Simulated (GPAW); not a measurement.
# PtSe2 (Sudovikovite) (P-3m1) in GPAW: further runs, part 2 of 2

GPAW 26.7.0.

## (5) Relaxation of cell and atoms, PBE, target pressure 5 GPa, at which the enthalpy is minimised

Contents of run.py:

```python
from ase.filters import FrechetCellFilter
from ase.io import read, write
from ase.optimize import BFGS
from ase.units import GPa
from gpaw import GPAW, PW

atoms = read('PtSe2.xyz')

calc = GPAW(mode=PW(600),
            xc='PBE',
            kpts={'size': (6, 6, 4), 'gamma': True},
            occupations={'name': 'fermi-dirac', 'width': 0.05},
            nbands=26,
            convergence={'density': 1e-05, 'forces': 0.0001},
            maxiter=150,
            txt='gpaw.txt')
atoms.calc = calc
opt = BFGS(FrechetCellFilter(atoms, scalar_pressure=5 * GPa), trajectory='relax.traj', logfile='-')
done = opt.run(fmax=0.02, steps=60)
calc.write('gs.gpw')
write('result.traj', atoms)
print('Converged:', done)
print('Cell:', atoms.cell.cellpar().round(4))
print('Volume:', round(atoms.get_volume(), 4))
print(atoms.get_scaled_positions().round(5))
```

Contents of PtSe2.xyz:

```xyz
3
Lattice="3.7240000000 0.0000000000 0.0000000000 -1.8620000000 3.2250786037 0.0000000000 0.0000000000 0.0000000000 5.0620000000" Properties=species:S:1:pos:R:3 pbc="T T T"
Pt     0.0000000000      0.0000000000      0.0000000000
Se     1.8620000002      1.0750262011      3.7965000000
Se    -0.0000000002      2.1500524026      1.2655000000
```

Potentials or basis: GPAW PAW data sets (gpaw-data 1.2.1), pw.

Launch:

```
> OMP_NUM_THREADS=1 python run.py
```

gpaw.txt:

```text
__  _  _
 | _ |_)|_||  |
 |__||  | ||/\| - 26.7.0

Input parameters:
  mode=PW(ecut=600.0),
  convergence={'density': 1e-05, 'forces': 0.0001},
  kpts=MonkhorstPack(size=(6, 6, 4), gamma=True),
  maxiter=150,
  nbands=26,
  occupations=Occupations(name='fermi-dirac', width=0.05),
  xc=XC(name='PBE')

Diagonalizing LCAO Hamiltonian
Converting LCAO to pw mode

            Se

        Se

       Pt

Atoms  # Å, Bohr magnetons
|   | symbol |         x |        y |        z |    initial magnetic moments |
|---|--------|-----------|----------|----------|-----------------------------|
| 0 |     Pt |  0.000000 | 0.000000 | 0.000000 | ( 0.0000,  0.0000,  0.0000) |
| 1 |     Se |  1.862000 | 1.075026 | 3.796500 | ( 0.0000,  0.0000,  0.0000) |
| 2 |     Se | -0.000000 | 2.150052 | 1.265500 | ( 0.0000,  0.0000,  0.0000) |

Unit cell  # Å
| periodic |         x |        y |        z |  lengths |     angles |
|----------|-----------|----------|----------|----------|------------|
|      yes |  3.724000 | 0.000000 | 0.000000 | 3.724000 |  90.000000 |
|      yes | -1.862000 | 3.225079 | 0.000000 | 3.724000 |  90.000000 |
|      yes |  0.000000 | 0.000000 | 5.062000 | 5.062000 | 120.000000 |

Number of symmetries: 12
Symmetry operations  # r_c * U_cc + t_c -> r_c
|    | kind |            matrix            |
|----|------|------------------------------|
|  0 |  σ   |  1, 1, 0,  0,-1, 0,  0, 0, 1 |
|  1 |  S6  |  1, 1, 0, -1, 0, 0,  0, 0,-1 |
|  2 |  E   |  1, 0, 0,  0, 1, 0,  0, 0, 1 |
|  3 |  C2  |  1, 0, 0, -1,-1, 0,  0, 0,-1 |
|  4 |  C2  |  0, 1, 0,  1, 0, 0,  0, 0,-1 |
|  5 |  C3  |  0, 1, 0, -1,-1, 0,  0, 0, 1 |
|  6 |  S6  |  0,-1, 0,  1, 1, 0,  0, 0,-1 |
|  7 |  σ   |  0,-1, 0, -1, 0, 0,  0, 0, 1 |
|  8 |  σ   | -1, 0, 0,  1, 1, 0,  0, 0, 1 |
|  9 |  i   | -1, 0, 0,  0,-1, 0,  0, 0,-1 |
| 10 |  C3  | -1,-1, 0,  1, 0, 0,  0, 0, 1 |
| 11 |  C2  | -1,-1, 0,  0, 1, 0,  0, 0,-1 |
[... 441 lines left out ...]
Stress tensor  # eV/Ang^3
|         x |         y |         z |
|-----------|-----------|-----------|
| -0.042156 |  0.000000 |  0.000000 |
|  0.000000 | -0.042156 |  0.000000 |
|  0.000000 |  0.000000 | -0.031131 |

Forces  # eV/Ang
|       x |       y |        z |
|---------|---------|----------|
| 0.00000 | 0.00000 |  0.00000 |  # Pt   0
| 0.00000 | 0.00000 | -0.45576 |  # Se   1
| 0.00000 | 0.00000 |  0.45576 |  # Se   2

Interpolating wave functions to new cell

            Se

        Se

       Pt
[... 225 lines left out ...]
Stress tensor  # eV/Ang^3
|         x |         y |         z |
|-----------|-----------|-----------|
| -0.026323 |  0.000000 |  0.000000 |
|  0.000000 | -0.026323 |  0.000000 |
|  0.000000 |  0.000000 | -0.016799 |

Forces  # eV/Ang
|       x |        y |        z |
|---------|----------|----------|
| 0.00000 | -0.00000 |  0.00000 |  # Pt   0
| 0.00000 | -0.00000 | -0.12409 |  # Se   1
| 0.00000 |  0.00000 |  0.12409 |  # Se   2

Interpolating wave functions to new cell

            Se

        Se

       Pt
[... 225 lines left out ...]
Stress tensor  # eV/Ang^3
|         x |         y |         z |
|-----------|-----------|-----------|
| -0.024718 |  0.000000 |  0.000000 |
|  0.000000 | -0.024718 |  0.000000 |
|  0.000000 |  0.000000 | -0.014966 |

Forces  # eV/Ang
|        x |       y |        z |
|----------|---------|----------|
|  0.00000 | 0.00000 |  0.00000 |  # Pt   0
| -0.00000 | 0.00000 | -0.06986 |  # Se   1
|  0.00000 | 0.00000 |  0.06986 |  # Se   2

Interpolating wave functions to new cell

            Se

        Se

       Pt
[... 1148 lines left out ...]
SCF iterations
|iter     | |      energy | eigst |  dens |force |
|---------|-|-------------|-------|-------|------|
|iter:   1| |  -14.466316 | -2.57 |       |      |
|iter:   2| |  -14.465293 | -4.87 | -2.37 |      |
|iter:   3| |  -14.462635c| -4.43 | -2.45 |      |
|iter:   4| |  -14.462528c| -5.56 | -3.00 |      |
|iter:   5| |  -14.462525c| -6.26 | -3.37 |      |
|iter:   6| |  -14.462525c| -7.77c| -4.25 |      |
|iter:   7| |  -14.462525c| -8.43c| -4.66 |      |
|iter:   8| |  -14.462525c| -8.26c| -5.24c|      |
|iter:   9| |  -14.462525c| -9.23c| -5.64c|-4.00 |
|iter:  10| |  -14.462525c|-10.08c| -6.26c|-4.98c|

Converged in 10 steps
Energy contributions relative to reference atoms: (reference = -632582.427029)

Energy contributions:
  Kinetic:           9.006308
  Coulomb:         -10.039764
  Zero:             -0.516327
  External:          0.000000
  Xc:              -12.909815
  Entropy:          -0.005854
  Spinorbit:         0.000000
  ----------------------------
  Free energy:     -14.465452
  Extrapolated:    -14.462525
[... 1017 lines left out ...]
Forces  # eV/Ang
|        x |        y |        z |
|----------|----------|----------|
| -0.00000 |  0.00000 |  0.00000 |  # Pt   0
|  0.00000 | -0.00000 | -0.00322 |  # Se   1
|  0.00000 | -0.00000 |  0.00322 |  # Se   2

# Writing to gs.gpw (mode='')
```

Hardware: 1 thread of AMD EPYC 9R45 (Zen 5), shared host.

Results:

```
Free energy                                            : -14.4728 eV
Relaxed volume                                         : 19.61 Å³/atom
Relaxed cell                                           : a = 3.762 Å, b = 3.762 Å, c = 4.801 Å, α = 90.00°, β = 90.00°, γ = 120.00°
Space group after relaxing (to 0.05 Å)                 : P-3m1 (No. 164)
Energy change on relaxing (the enthalpy is what falls) : +0.1 meV/atom
Ionic steps                                            : 13
Pressure after relaxing                                : 5.0 GPa
Largest force after relaxing                           : 0.003 eV/Å
Band gap on the k mesh                                 : none (metal or under the smearing width)
```

Forces in eV/Å, atoms in the order of the input:
```
Pt   0.000  0.000  0.000
Se   0.000  0.000 -0.003
Se   0.000  0.000  0.003
```

The path:
| step | energy change (eV) | largest force (eV/Å) | pressure (GPa) | volume (Å³) |
| --- | --- | --- | --- | --- |
| 1 | 0.0000 | 0.6119 | 7.40 | 60.80 |
| 2 | -0.0209 | 0.4558 | 6.17 | 61.06 |
| 3 | -0.0489 | 0.1241 | 3.71 | 61.51 |
| 4 | -0.0494 | 0.0699 | 3.44 | 61.44 |
| 5 | -0.0359 | 0.1539 | 2.99 | 60.62 |
| 6 | -0.0162 | 0.2164 | 3.65 | 59.77 |
| 7 | 0.0023 | 0.1463 | 4.94 | 59.03 |
| 8 | 0.0067 | 0.0534 | 5.58 | 58.83 |
| 9 | 0.0075 | 0.0044 | 5.85 | 58.76 |
| 10 | 0.0070 | 0.0717 | 5.94 | 58.69 |
| 11 | 0.0044 | 0.0660 | 5.56 | 58.72 |
| 12 | 0.0015 | 0.0238 | 5.15 | 58.79 |
| 13 | 0.0004 | 0.0032 | 5.01 | 58.83 |

Final structure:
```
CELL_PARAMETERS angstrom
3.76167 0.00000 0.00000
-1.88083 3.25770 0.00000
0.00000 0.00000 4.80060
ATOMIC_POSITIONS crystal
Pt 0.00000 0.00000 0.00000
Se 0.66667 0.33333 0.73280
Se 0.33333 0.66667 0.26720
```

Levels at points of the mesh, in eV from the Fermi level:
| k point | band 10 | band 11 | band 12 | band 13 | band 14 | band 15 | band 16 | band 17 | band 18 | band 19 |
| --- | --- | --- | --- | --- | --- | --- | --- | --- | --- | --- |
| (0.00, 0.00, 0.00) | -3.79 | -2.46 | -0.98 | -0.98 | 0.82 | 1.04 | 1.04 | 3.36 | 4.21 | 7.34 |
| (0.00, 0.00, 0.50) | -3.85 | -2.92 | -1.73 | -1.73 | -1.67 | 2.35 | 2.35 | 5.04 | 6.64 | 6.64 |
| (0.50, 0.50, 0.00) | -3.73 | -3.68 | -3.31 | -3.24 | -2.89 | 0.50 | 2.54 | 5.13 | 6.19 | 7.03 |
| (0.50, 0.50, 0.50) | -3.36 | -3.33 | -3.06 | -2.55 | -1.08 | 0.58 | 1.50 | 4.94 | 5.04 | 7.77 |

Caveat: the real-space grid changes only in steps as the cell moves.

## (6) For comparison

An earlier run on the cell as given: functional PBEsol; potentials or basis PAW data sets generated in the run's folder for this functional; cutoff 600 eV; basis pw; k mesh 8 × 8 × 5; occupations fermi-dirac, width 0.05 eV; no spin polarisation.

- Pressure: 2.2 GPa
- Largest force: 0.366 eV/Å
- Band gap on the k mesh: none (metal or under the smearing width)

## (7) Summary

```csv
task,level,potentials or basis,cell,k mesh,cutoff (eV),maxiter,convergence,optimizer,fmax,max steps,gap on the mesh (eV),pressure (GPa),largest force (eV/Å)
single point,LDA,"the program's PAW data sets (release 1.2.1) made for this functional, pw",as given,7 × 7 × 4,450,120,default,-,-,-,none,-1.0,0.18
relaxation of cell and atoms,PBE,"GPAW PAW data sets (gpaw-data 1.2.1), pw",relaxed,6 × 6 × 4,600,150,density=1e-05 forces=0.0001,BFGS,0.02 eV/Å,60,1.13,0.1,0.01
relaxation of cell and atoms,PBE,"GPAW PAW data sets (gpaw-data 1.2.1), pw",relaxed to 2 GPa,6 × 6 × 4,600,150,density=1e-05 forces=0.0001,BFGS,0.02 eV/Å,60,none,2.0,-
relaxation of cell and atoms,PBE,"GPAW PAW data sets (gpaw-data 1.2.1), pw",relaxed to 5 GPa,6 × 6 × 4,600,150,density=1e-05 forces=0.0001,BFGS,0.02 eV/Å,60,none,5.0,-
single point,PBEsol,"PAW data sets generated in the run's folder for this functional, pw",as given,8 × 8 × 5,600,150,-,-,-,-,none,2.2,0.37
```

Alike in all rows: no spin polarisation; smearing fermi-dirac 0.05 eV.

Caveats: the real-space grid changes only in steps as the cell moves (some runs); the cutoff is short for stress and forces, so pressures can be off by a GPa or more (some runs); the volume moved by over 15 % at a fixed basis, so the end points are rough (some runs); spin-orbit coupling is left out, which moves the levels of the heavy elements (some runs); this functional lacks dispersion, which binds the layers, so the pressure and a relaxed spacing across them are unreliable, and here the layers came unbound (some runs).

Total energies depend on the potentials used, so only differences within one code and one set of settings carry meaning.
